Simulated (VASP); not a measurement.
# RbO (Immm) in VASP: electric field gradients with PBE

Aim: the electric field gradients of RbO with PBE.

Everything below comes from runs of VASP 6.6.1. Logs are shortened: lines on timing, memory, paths and dates and some standing lists are left out, and cuts for length are marked.

## Step 1: Starting point

It takes space group Immm (No. 71, orthorhombic). Conventional cell: a = 4.201 Å, b = 5.983 Å, c = 7.075 Å, α = 90.00°, β = 90.00°, γ = 90.00°. Around Rb (site symmetry mm2) lie 6 O at 2.85 to 2.86 Å. O (site symmetry m2m) has 1 O at 1.50 Å as nearest neighbours.

## Step 2: Electric field gradients, PBE

Contents of INCAR:

```
PREC = Accurate
ENCUT = 520
EDIFF = 1E-8
ISMEAR = -1
SIGMA = 0.01
LREAL = False
LASPH = True
NELM = 100
ALGO = Fast
ISIF = 2
LWAVE = False
LCHARG = False
GGA = PE
LEFG = True
NBANDS = 23
ISYM = 0
```

Contents of KPOINTS:

```
regular mesh
0
Gamma
  5 7 7
```

Contents of POSCAR:

```
RbO
1.0
   -2.1005000000      2.9915000000      3.5375000000
    2.1005000000     -2.9915000000      3.5375000000
    2.1005000000      2.9915000000     -3.5375000000
Rb O
2 2
Direct
    0.2500000000      0.2500000000      0.0000000000
    0.7500000000      0.7500000000      0.0000000000
    0.6250000000      0.0000000000      0.6250000000
    0.3750000000      0.0000000000      0.3750000000
```

Potentials or basis: VASP PAW PBE potentials, release 64 (Rb_sv, O).

Run with:

```console
> cat potpaw_PBE.64/Rb_sv/POTCAR potpaw_PBE.64/O/POTCAR > POTCAR
> mpirun -np 1 vasp_std > vasp.out
```

OUTCAR:

```text
PREC = Accurate
   ENCUT = 520
   EDIFF = 1E-8
   ISMEAR = -1
   LREAL = False
   LASPH = True
   NELM = 100
   ISIF = 2
   GGA = PE
   ISYM = 0

 ion  position               nearest neighbor table
   1  0.250  0.250  0.000-   4 2.85   3 2.85   3 2.85   4 2.85   4 2.86   3 2.86   2 3.54   2 3.54
                             2 3.66   2 3.66   2 3.66   2 3.66   2 5.49   2 5.49   2 5.49
   2  0.750  0.750  0.000-   4 2.85   3 2.85   3 2.85   4 2.85   3 2.86   4 2.86   1 3.54   1 3.54
                             1 3.66   1 3.66   1 3.66   1 3.66   1 5.49   1 5.49   1 5.49
   3  0.625  0.000  0.625-   4 1.50   1 2.85   2 2.85   2 2.85   1 2.85   2 2.86   1 2.86
   4  0.375  0.000  0.375-   3 1.50   2 2.85   1 2.85   1 2.85   2 2.85   1 2.86   2 2.86

IMPORTANT INFORMATION: All symmetrisations will be switched off!
NOSYMM: (Re-)initialisation of all symmetry stuff for point group C_1.

----------------------------------------------------------------------------------------

                                     Primitive cell

  volume of cell :      88.9136

  direct lattice vectors                    reciprocal lattice vectors
    -2.100500000  2.991500000  3.537500000     0.000000000  0.167140231  0.141342756
     2.100500000 -2.991500000  3.537500000     0.238038562  0.000000000  0.141342756
     2.100500000  2.991500000 -3.537500000     0.238038562  0.167140231  0.000000000

  length of vectors
     5.086755228  5.086755228  5.086755228     0.218891826  0.276839542  0.290857721

  position of ions in fractional coordinates (direct lattice)
     0.250000000  0.250000000  0.000000000
     0.750000000  0.750000000  0.000000000
     0.625000000  0.000000000  0.625000000
     0.375000000  0.000000000  0.375000000

  ion indices of the primitive-cell ions
   primitive index   ion index
                 1           1
                 2           2
                 3           3
                 4           4

----------------------------------------------------------------------------------------

 KPOINTS: regular mesh

Automatic generation of k-mesh.
 Grid dimensions read from file:
 generate k-points for:    5    7    7

 Generating k-lattice:

  Cartesian coordinates                     Fractional coordinates (reciprocal lattice)
     0.000000000  0.033428046  0.028268551     0.200000000  0.000000000 -0.000000000
     0.034005509  0.000000000  0.020191822     0.000000000  0.142857143  0.000000000
     0.034005509  0.023877176  0.000000000     0.000000000  0.000000000  0.142857143

  Length of vectors
     0.043778365  0.039548506  0.041551103

  Shift w.r.t. Gamma in fractional coordinates (k-lattice)
     0.000000000  0.000000000  0.000000000

 -----------------------------------------------------------------------------
|                                                                             |
|           W    W    AA    RRRRR   N    N  II  N    N   GGGG   !!!           |
|           W    W   A  A   R    R  NN   N  II  NN   N  G    G  !!!           |
|           W    W  A    A  R    R  N N  N  II  N N  N  G       !!!           |
|           W WW W  AAAAAA  RRRRR   N  N N  II  N  N N  G  GGG   !            |
|           WW  WW  A    A  R   R   N   NN  II  N   NN  G    G                |
|           W    W  A    A  R    R  N    N  II  N    N   GGGG   !!!           |
|                                                                             |
|     Your reciprocal lattice and k-lattice belong to different lattice       |
|     classes:                                                                |
|                                                                             |
|        The reciprocal lattice is face-centered orthorhombic,                |
|        whereas your k-lattice is triclinic.                                 |
|                                                                             |
|     Results are often still useful ...                                      |
|                                                                             |
 -----------------------------------------------------------------------------

 WARNING: IBZKPT: internal override: KBLOWUP is changed to .FALSE.
      ... skipping the blow-up phase ...

 Subroutine IBZKPT returns following result:
 ===========================================

 Found    123 irreducible k-points:

[... 45 lines left out ...]
   EDIFF  = 0.1E-07   stopping-criterion for ELM
   LREAL  =      F    real-space projection
   EDIFFG = 0.1E-06   stopping-criterion for IOM
   NSW    =      0    number of steps for IOM
   IBRION =     -1    ionic relax: 0-MD 1-quasi-New 2-CG
   NFREE  =      0    steps in history (QN), initial steepest desc. (CG)
   ISIF   =      2    stress and relaxation
   ISYM   =      0    0-nonsym 1-usesym 2-fastsym
   POTIM  = 0.5000    time-step for ionic-motion
   TEBEG  =    0.0;   TEEND  =   0.0 temperature during run
   PSTRESS=    0.0 pullay stress
   NELECT =      30.0000    total number of electrons
   NUPDOWN=      -1.0000    fix difference up-down
   EMIN   =  10.00;   EMAX   =-10.00  energy-range for DOS
   EFERMI =   0.00;   METHOD = LEGACY
   ISMEAR =    -1;   SIGMA  =   0.01  broadening in eV -4-tet -1-fermi 0-gaus
   EFERMI_NEDOS =   21; number of points for ismear=-14 and -15
   IALGO  =     68    algorithm
   IMIX   =      4    mixing-type and parameters
     AMIX     =   0.40;   BMIX     =  1.00
     AMIX_MAG =   1.60;   BMIX_MAG =  1.00
  volume/ion in A,a.u.               =      22.23       150.00
  Fermi-wavevector in a.u.,A,eV,Ry     =   1.139705  2.153731 17.672988  1.298928
  Thomas-Fermi vector in A             =   2.276408
   LORBIT       =      0    0 simple, 1 ext, 2 COOP (PROOUT), +10 PAW based schemes
   GGA     = PE    functional components
   LHFCALC =     F    Hartree Fock is set to
   AEXX    =    0.0000 exact exchange contribution
   IVDW    =     0    specifies the selected vdW correction
   LEPSILON=     F    determine dielectric tensor
   LRPA    =     F    only Hartree local field effects (RPA)
 non-spin polarized calculation
 RMM-DIIS sequential band-by-band and
  energy-cutoff  :      520.00
  volume of cell :       88.91
 maximum number of plane-waves:      2417
 NGX is ok and might be reduce to    40
   NGX = 19   NGY = 19   NGZ = 19

 number of electron      29.9999997 magnetization

 Free energy of the ion-electron system (eV)
  ---------------------------------------------------
  ext. energy  EPLUGINS =         0.00000000
  ---------------------------------------------------
  free energy    TOTEN  =       -15.76719766 eV

  energy without entropy =      -15.76719766  energy(sigma->0) =      -15.76719766

 E-fermi :   1.7719     XC(G=0):  -8.3357

 val. band max:        1.5097250027   @ k =   0.0000   0.0000   0.0000
 cond. band min:       3.3498594718   @ k =   0.2000  -0.1429   0.1429
 fundamental gap:      1.8401344691
 Fermi energy:         1.7719095592

 k-point     1 :       0.0000    0.0000    0.0000
  band No.  band energies     occupation
      1     -25.4671      2.00000
      2     -25.1877      2.00000
      3     -18.8350      2.00000
      4     -12.8202      2.00000
      5      -9.9383      2.00000
      6      -9.8855      2.00000
[... 613 lines left out ...]
     22       8.6041      0.00000
     23       9.3904      0.00000

 [... further k-points ...]

------------------------ aborting loop because EDIFF is reached ----------------------------------------

  FORCE on cell =-STRESS in cart. coord.  units (eV):
  Direction    XX          YY          ZZ          XY          YZ          ZX
  --------------------------------------------------------------------------------------
  -------------------------------------------------------------------------------------
  Total        0.4325040      1.5106628      0.4968252     -0.0000499      0.0000943     -0.0000659
  in kB        7.7935007     27.2213695      8.9525358     -0.0008986      0.0016991     -0.0011871
  external PRESSURE =      14.6558020 kB  Pullay stress =       0.0000000 kB

 VOLUME and BASIS-vectors are now :
 -----------------------------------------------------------------------------
  energy-cutoff  :      520.00
  volume of cell :       88.91
      direct lattice vectors                 reciprocal lattice vectors
    -2.100500000  2.991500000  3.537500000     0.000000000  0.167140231  0.141342756
     2.100500000 -2.991500000  3.537500000     0.238038562  0.000000000  0.141342756
     2.100500000  2.991500000 -3.537500000     0.238038562  0.167140231  0.000000000

 POSITION                                       TOTAL-FORCE (eV/Angst)
 -----------------------------------------------------------------------------------
      0.00000      0.00000      1.76875         0.000000     -0.000002      0.161492
      0.00000      0.00000      5.30625        -0.000000     -0.000001     -0.161492
      0.00000      3.73937      0.00000        -0.000002      0.516793      0.000000
      0.00000      2.24362      0.00000         0.000002     -0.516790      0.000000
 -----------------------------------------------------------------------------------
    total drift:                               -0.000000      0.000007     -0.000000

  FREE ENERGIE OF THE ION-ELECTRON SYSTEM (eV)
  ---------------------------------------------------
  free  energy   TOTEN  =       -15.7671976604 eV

  energy  without entropy=      -15.7671976604  energy(sigma->0) =      -15.76719766

 Electric field gradients (V/A^2)
---------------------------------------------------------------------
 ion       V_xx      V_yy      V_zz      V_xy      V_xz      V_yz
---------------------------------------------------------------------
   1       4.358   -16.218    11.860    -0.000    -0.000    -0.000
   2       4.358   -16.218    11.860    -0.000    -0.000    -0.000
   3    -137.809   292.293  -154.484     0.004     0.003     0.004
   4    -137.809   292.292  -154.484     0.004     0.003     0.004
---------------------------------------------------------------------

 Electric field gradients after diagonalization (V/A^2)
 (convention: |V_zz| > |V_xx| > |V_yy|)
----------------------------------------------------------------------
 ion       V_xx      V_yy      V_zz     asymmetry (V_yy - V_xx)/ V_zz
----------------------------------------------------------------------
   1      11.860     4.358   -16.218       0.463
   2      11.860     4.358   -16.218       0.463
   3    -154.484  -137.809   292.293       0.057
   4    -154.484  -137.809   292.292       0.057
----------------------------------------------------------------------

           NMR quadrupolar parameters

 Cq : quadrupolar parameter    Cq=e*Q*V_zz/h
 eta: asymmetry parameters     (V_yy - V_xx)/ V_zz
 Q  : nuclear electric quadrupole moment in mb (millibarn)
----------------------------------------------------------------------
 ion       Cq(MHz)       eta       Q (mb)
----------------------------------------------------------------------
   1      -0.039       0.463       1.000
   2      -0.039       0.463       1.000
   3       0.707       0.057       1.000
   4       0.707       0.057       1.000
----------------------------------------------------------------------
```

It took 12 min on 1 thread of Intel Xeon Platinum 8259CL at 2.50GHz (Skylake/Cascade Lake), shared host; peak memory 0.39 GiB.

Results:

```
Free energy            : -15.7672 eV
Pressure               : 1.5 GPa
Largest force          : 0.517 eV/Å
Band gap on the k mesh : 1.84 eV, indirect (least direct gap 1.89 eV)
```

Forces in eV/Å, atoms in the order of the input:
```
Rb   0.000  0.000  0.161
Rb   0.000  0.000 -0.161
O    0.000  0.517  0.000
O    0.000 -0.517  0.000
```

Levels at points of the mesh, in eV from the valence-band top:
```tsv
k point	band 12	band 13	band 14	band 15	band 16	band 17	band 18	band 19
(0.00, 0.00, 0.00)	-3.86	-3.84	-0.51	0.00	1.89	3.09	4.35	5.50
```

Electric field gradients, principal values (V/Å²):
| atom | Vxx | Vyy | Vzz |
| --- | --- | --- | --- |
| 1 Rb | 4.358 | 11.860 | -16.218 |
| 2 Rb | 4.358 | 11.860 | -16.218 |
| 3 O | -137.809 | -154.484 | 292.293 |
| 4 O | -137.809 | -154.484 | 292.292 |

Caveat: an odd mesh through Γ misses points on the zone boundary, where band edges often lie; the cell's inner coordinates are idealised or old, which leaves forces on the atoms. As with any semilocal functional, this PBE gap is likely too small.
